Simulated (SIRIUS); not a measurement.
Here is a SIRIUS 7.12.0 calculation.

Contents of sirius.json:

```json
{
  "control": {
    "processing_unit": "cpu",
    "verbosity": 2,
    "num_bands_to_print": 16,
    "print_forces": true,
    "print_stress": true
  },
  "parameters": {
    "electronic_structure_method": "pseudopotential",
    "xc_functionals": ["XC_GGA_X_PBE_SOL", "XC_GGA_C_PBE_SOL"],
    "gk_cutoff": 9.2,
    "pw_cutoff": 18.4,
    "ngridk": [9, 9, 8],
    "shiftk": [0, 0, 0],
    "smearing": "fermi_dirac",
    "smearing_width": 0.0018374661,
    "num_bands": 16,
    "num_mag_dims": 0,
    "num_dft_iter": 100,
    "energy_tol": 1e-08,
    "density_tol": 1e-06
  },
  "iterative_solver": {
    "type": "davidson",
    "min_tolerance": 1e-10
  },
  "mixer": {
    "type": "anderson",
    "beta": 0.7,
    "max_history": 8
  },
  "settings": {
    "tol_ne": 1e-10,
    "pseudo_grid_cutoff": 6.5
  },
  "unit_cell": {
    "lattice_vectors": [
      [1.0, 0.0, 0.0],
      [-0.500000000015, 0.86602540379, 0.0],
      [0.0, 0.0, 0.984662977588]
    ],
    "lattice_vectors_scale": 6.1740579794,
    "atom_coordinate_units": "lattice",
    "atom_types": ["Ti", "S"],
    "atom_files": {
      "Ti": "Ti.json",
      "S": "S.json"
    },
    "atoms": {
      "Ti": [
        [0.6666666667, 0.3333333333, 0.0]
      ],
      "S": [
        [0.0, 0.0, 0.5]
      ]
    }
  }
}
```

Potentials or basis: PseudoDojo 0.4.1 PBEsol standard (scalar relativistic).

The run is started by

```sh
$ upf_to_json Ti.upf
$ upf_to_json S.upf
$ OMP_NUM_THREADS=1 sirius.scf --input=sirius.json --output=out.json --task=0
```

Question: Predict the band gap on the k mesh.

Answer: None (metal or under the smearing width).

Question: What does it give for the pressure?

Answer: -5.5 GPa.

Stress tensor (GPa, compression positive):
```
-5.25  0.00  0.00
 0.00 -5.25  0.00
 0.00  0.00 -6.14
```

Cost: the PBEsol single point behind this (2 atoms in its input) needed 57 s (wall time) on one thread of Intel Xeon Platinum 8259CL (Skylake/Cascade Lake). The host was shared with other jobs, which can slow a run.
